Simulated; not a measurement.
**Settings compared: BaTiO3**

The input file (plane waves):

```yaml
crystal:
  lattice:
    - [3.9915085, 0.0, 0.0]
    - [0.01009764, 3.99149853, 0.0]
    - [0.01009764, 0.0100777, 3.9914786]
  atoms:
    - { symbol: Ba, position: [0.0, 0.0, 0.0] }
    - { symbol: Ti, position: [0.487, 0.487, 0.487] }
    - { symbol: O, position: [0.5092, 0.5092, 0.0189] }
    - { symbol: O, position: [0.0189, 0.5092, 0.5092] }
    - { symbol: O, position: [0.5092, 0.0189, 0.5092] }
  symmetry: { tolerance: 0.0003 }
kpoints:
  mp_grid: { grid: [5, 5, 5], shift: [0, 0, 0] }
magnetization:
  spin_polarized: false
scf:
  occupations: { method: fermi_dirac, width: 0.0102 }
hamiltonian:
  pseudopotentials: { kind: paw }
  xc: r2scan
basis:
  ecutwfc: 500
output:
  forces: true
  stress: true
  eigenvalues: true
```

Run with:

```bash
dft run input.yaml --threads 1 --pin off --max-ram 2560MiB --backend cpu --events-out ev --progress --plain --runs-dir out
```

Origin of the cell: a database entry, scaled a little.

Output of this run (shortened):

```
Warning: crystal.lattice misses the space group found at crystal.symmetry.tolerance 3.0e-4 in a digit that the deck types, which is why this is a warning: making the lattice exact moves one o […]
Pseudopotentials: kind: paw
Pseudopotential: Ba, paw, valence charge 10, recommended cutoff 500 eV (meta_gga), Ba.paw
Pseudopotential: Ti, paw, valence charge 12, recommended cutoff 500 eV (meta_gga), Ti.paw
Pseudopotential: O, paw, valence charge 6, recommended cutoff 500 eV (meta_gga), O.paw
Functional definition: r2SCAN
  exchange = r2scan_x(k0 = k0, k1 = k1, a1 = a1)
  correlation = r2scan_c
Crystal: 5 atoms, lattice volume = 63.593 Å³
Basis set: ecut = 500 eV, 1611 PW (Γ), exchange–correlation on 120×120×120 points (64 copies of the dense FFT grid, shifted against one another)
Bands: 25, of which v1, the nominal top of the filled ones, is band 20 counted from 1 (19 counted from 0)
[… 12 lines left out …]
Initial density: superposition of atomic densities (neutral atoms: chi_scale 0, normalization atom), corrected by the library's trained network
Functional: x = r2scan, c = r2scan; τ floored in thin density (d = 2e-4 eV/Å³)
SCF iter   1: F=—  HF=-10183.714642 eV  Δρ=2.09e-2  dr2=3.45e-1  dr2_τ=2.53e-1
SCF iter   2: F=—  HF=-10183.827535 eV  Δρ=1.05e-2  dr2=4.17e-2  dr2_τ=1.83e-2  defer=19
SCF iter   3: F=—  HF=-10183.822053 eV  Δρ=3.58e-3  dr2=5.38e-3  dr2_τ=4.10e-4  defer=19
SCF iter   4: F=—  HF=-10183.821342 eV  Δρ=1.45e-3  dr2=9.28e-4  dr2_τ=1.44e-4  defer=19
SCF iter   5: F=—  HF=-10183.821207 eV  Δρ=3.10e-4  dr2=4.50e-5  dr2_τ=3.75e-6  defer=19
SCF iter   6: F=—  HF=-10183.821213 eV  Δρ=7.97e-5  dr2=4.67e-6  dr2_τ=2.97e-7  defer=19
SCF iter   7: F=-10183.821212 eV  HF=-10183.821212 eV  Δρ=6.49e-6  dr2=1.49e-8  dr2_τ=6.28e-9
SCF 1 converged in 7 iterations: F = -10183.821212 eV  dr2 = 1.49e-8
SCF converged after 7 iterations
Free energy (F): -10183.821212 eV
Harris-Foulkes:  -10183.821212 eV  (|F-HF|=1.73e-8)
Internal energy: -10183.821212 eV  (E = F + TS)
E sigma→0 (E₀):  -10183.821212 eV
Fermi energy:    11.389582 eV
--- Per-component energies (eV) ---
  E_band       = -168.065480
  E_kinetic    = 976.469855
  E_local      = -2105.474370  (includes V_loc(G=0)·N_el)
  E_nonlocal   = 199.934074
  E_hartree    = 825.527052
  E_xc         = -475.927135
  E_vxc        = -605.129240  (∫ρ·V_xc dr)
  E_paw        = -6785.568216  (= ΣΔE_a)
  E_vpaw       = -321.721033  (= ΣTr[D̂ρ^β])
  E_aug_tail   = 0.003042  (compensation charges beyond the density's cutoff)
  E_vtau       = 36.799300  (kinetic-family band-sum trace: ∫τ·v_τ [+ j·A + Jᵃ·Aᵃ] dr)
  E_ewald      = -2818.506650
  E_core_change = -0.278864  (= ΣΔE_core)
  E_smearing   = -0.000000  (= −TS)
  Σ components = -10183.821212   (vs F -10183.821212, Δ=0.00e0)
--- Forces (eV/Å), atoms counted from 1 ---
  atom   1  Ba    -0.026816    -0.026748    -0.026681
  atom   2  Ti     0.035908     0.035817     0.035727
  atom   3  O      0.056237     0.056095    -0.121790
  atom   4  O     -0.121505     0.056545     0.056402
  atom   5  O      0.056237    -0.121648     0.056402
  max |Σ_I F_I| component: 6.16e-5 eV/Å
--- Stress (GPa, compression-positive) ---
        3.513357      -0.079113      -0.078913
       -0.079113       3.513758      -0.078714
       -0.078913      -0.078714       3.514155
  P = ⅓ Tr σ = 3.5138 GPa (35.138 kbar)
```

The same input was run again with these changes:

1. `scf.n_extra_bands` default → 16; `basis.ecutwfc` 500 → "500 eV"
2. `hamiltonian.xc` r2scan → rpbe
3. `kpoints.mp_grid.grid` [5, 5, 5] → [2, 2, 2]; `hamiltonian.hubbard` default → { sites: [{ species: Ti, l: d, u_eff: 4.0 }], double_counting: amf }
4. `kpoints.mp_grid.grid` [5, 5, 5] → [1, 1, 1]; `scf.max_iter` default → 50

```
 run        end  SCF iterations  P (GPa)  max force component (eV/Å)  moment (μB)  ΔE(σ→0) (meV/atom)
base  converged               7     3.51                       0.122            –                   0
   1  converged               7     3.51                       0.122            –                0.00
   2  converged               6    10.98                       0.217            –                   –
   3  converged               8     5.10                       1.174            –                   –
   4  converged               9    45.68                      13.223            –             2773.32
```

Energies are compared only where functional, datasets, charge and starting cell are the same.

Not properties of the system: run 3 (too coarse or loose: `kpoints.mp_grid.grid` = [2, 2, 2]), run 4 (one k-point for a small cell).

Run 2: forces of this functional can be a tenth off on datasets made under PBE.

The base run ran for 9.1 s of wall time on 1 CPU thread(s) of a shared host, from the program's own first density.
